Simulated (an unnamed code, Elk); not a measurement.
Density of states of MoP

```
Mo P
1.0
     3.22300    0.00000    0.00000
    -1.61150    2.79120    0.00000
     0.00000    0.00000    3.19100
Mo P
1 1
Cartesian
  0.0000 0.0000 0.0000
  0.0000 1.8608 1.5955
```

The cell is COD entry 1539074, as deposited and not checked against the literature; nothing was relaxed.

Spin polarisation is left out, and whether a magnetic state lies lower isn't shown here.

Level of theory: Elk 11.2.3 with local patches, DFT, PBE, all-electron APW+lo, Dirac cores, scalar-relativistic bands.

Settings: a Γ-centred 12×12×10 k mesh, Fermi–Dirac smearing of 0.0272 eV, R·Kmax = 8 on the mean sphere radius, lmax = 10, no spin polarisation; Elk's stock basis has no local orbital for empty d or f shells, so empty levels can lie too high; the unnamed code's LAPW agrees with Elk's plain run of this crystal in finding no gap (where the two part, Elk's levels and gaps are left out).

Question: Which of the resolved shells contributes most within 0.3 eV of the Fermi level?

Answer: Mo d, with 68 % of all states there; P p follows with 5 %.

Question: Where is the centre of the filled Mo d states between -15 eV and the top of the filled states?

Answer: -3.18 eV from the Fermi level.

Question: Tabulate the density of states.

Answer: States per eV and cell, averaged over 0.4 eV, from -7.8 to 5.9 eV, with energies (bin centres) from the Fermi level; empty bins are left out. The partial columns, the largest 4 alone, are parts inside the muffin-tin spheres by angular momentum, or the part between the spheres (interstitial), summed over atoms of an element.
```json
{"E (eV)": "-7.7", "total": "0.02", "Mo d": "0.00", "interstitial": "0.01", "P p": "0.01", "Mo p": "0.00"}
{"E (eV)": "-7.4", "total": "0.17", "Mo d": "0.02", "interstitial": "0.09", "P p": "0.04", "Mo p": "0.00"}
{"E (eV)": "-7.0", "total": "0.69", "Mo d": "0.09", "interstitial": "0.37", "P p": "0.16", "Mo p": "0.01"}
{"E (eV)": "-6.6", "total": "1.60", "Mo d": "0.29", "interstitial": "0.81", "P p": "0.38", "Mo p": "0.03"}
{"E (eV)": "-6.2", "total": "1.47", "Mo d": "0.29", "interstitial": "0.72", "P p": "0.34", "Mo p": "0.03"}
{"E (eV)": "-5.8", "total": "0.82", "Mo d": "0.18", "interstitial": "0.39", "P p": "0.19", "Mo p": "0.02"}
{"E (eV)": "-5.4", "total": "0.96", "Mo d": "0.22", "interstitial": "0.44", "P p": "0.23", "Mo p": "0.03"}
{"E (eV)": "-5.0", "total": "1.23", "Mo d": "0.29", "interstitial": "0.56", "P p": "0.29", "Mo p": "0.04"}
{"E (eV)": "-4.7", "total": "1.36", "Mo d": "0.37", "interstitial": "0.59", "P p": "0.30", "Mo p": "0.04"}
{"E (eV)": "-4.3", "total": "1.54", "Mo d": "0.47", "interstitial": "0.63", "P p": "0.35", "Mo p": "0.04"}
{"E (eV)": "-3.9", "total": "2.11", "Mo d": "0.67", "interstitial": "0.84", "P p": "0.50", "Mo p": "0.06"}
{"E (eV)": "-3.5", "total": "1.92", "Mo d": "0.68", "interstitial": "0.75", "P p": "0.40", "Mo p": "0.05"}
{"E (eV)": "-3.1", "total": "1.32", "Mo d": "0.55", "interstitial": "0.47", "P p": "0.26", "Mo p": "0.02"}
{"E (eV)": "-2.7", "total": "0.46", "Mo d": "0.20", "interstitial": "0.16", "P p": "0.09", "Mo p": "0.01"}
{"E (eV)": "-2.3", "total": "1.49", "Mo d": "0.74", "interstitial": "0.54", "P p": "0.13", "Mo p": "0.02"}
{"E (eV)": "-2.0", "total": "2.12", "Mo d": "1.07", "interstitial": "0.79", "P p": "0.15", "Mo p": "0.05"}
{"E (eV)": "-1.6", "total": "1.31", "Mo d": "0.65", "interstitial": "0.50", "P p": "0.08", "Mo p": "0.04"}
{"E (eV)": "-1.2", "total": "0.55", "Mo d": "0.31", "interstitial": "0.18", "P p": "0.03", "Mo p": "0.01"}
{"E (eV)": "-0.8", "total": "0.63", "Mo d": "0.43", "interstitial": "0.15", "P p": "0.01", "Mo p": "0.00"}
{"E (eV)": "-0.4", "total": "1.06", "Mo d": "0.74", "interstitial": "0.24", "P p": "0.03", "Mo p": "0.01"}
{"E (eV)": "0.0", "total": "0.85", "Mo d": "0.58", "interstitial": "0.19", "P p": "0.04", "Mo p": "0.01"}
{"E (eV)": "0.4", "total": "0.63", "Mo d": "0.41", "interstitial": "0.15", "P p": "0.04", "Mo p": "0.01"}
{"E (eV)": "0.7", "total": "0.79", "Mo d": "0.51", "interstitial": "0.18", "P p": "0.05", "Mo p": "0.01"}
{"E (eV)": "1.1", "total": "1.40", "Mo d": "0.92", "interstitial": "0.30", "P p": "0.10", "Mo p": "0.01"}
{"E (eV)": "1.5", "total": "2.62", "Mo d": "1.76", "interstitial": "0.52", "P p": "0.18", "Mo p": "0.02"}
{"E (eV)": "1.9", "total": "2.02", "Mo d": "1.32", "interstitial": "0.41", "P p": "0.17", "Mo p": "0.02"}
{"E (eV)": "2.3", "total": "0.96", "Mo d": "0.61", "interstitial": "0.20", "P p": "0.08", "Mo p": "0.01"}
{"E (eV)": "2.7", "total": "1.17", "Mo d": "0.62", "interstitial": "0.28", "P p": "0.14", "Mo p": "0.02"}
{"E (eV)": "3.1", "total": "1.64", "Mo d": "0.84", "interstitial": "0.39", "P p": "0.19", "Mo p": "0.02"}
{"E (eV)": "3.4", "total": "1.44", "Mo d": "0.69", "interstitial": "0.35", "P p": "0.20", "Mo p": "0.03"}
{"E (eV)": "3.8", "total": "0.96", "Mo d": "0.40", "interstitial": "0.26", "P p": "0.21", "Mo p": "0.02"}
{"E (eV)": "4.2", "total": "1.08", "Mo d": "0.44", "interstitial": "0.29", "P p": "0.26", "Mo p": "0.02"}
{"E (eV)": "4.6", "total": "1.13", "Mo d": "0.48", "interstitial": "0.29", "P p": "0.24", "Mo p": "0.02"}
{"E (eV)": "5.0", "total": "0.88", "Mo d": "0.37", "interstitial": "0.24", "P p": "0.17", "Mo p": "0.02"}
{"E (eV)": "5.4", "total": "0.70", "Mo d": "0.28", "interstitial": "0.20", "P p": "0.13", "Mo p": "0.01"}
{"E (eV)": "5.8", "total": "0.59", "Mo d": "0.24", "interstitial": "0.17", "P p": "0.10", "Mo p": "0.01"}
```

Wall time of the runs with 2 atoms in the input: unnamed code, 47 s on one thread of Intel Xeon Platinum 8488C (Sapphire Rapids). Some hosts were shared with other jobs. The unnamed code was a development build.
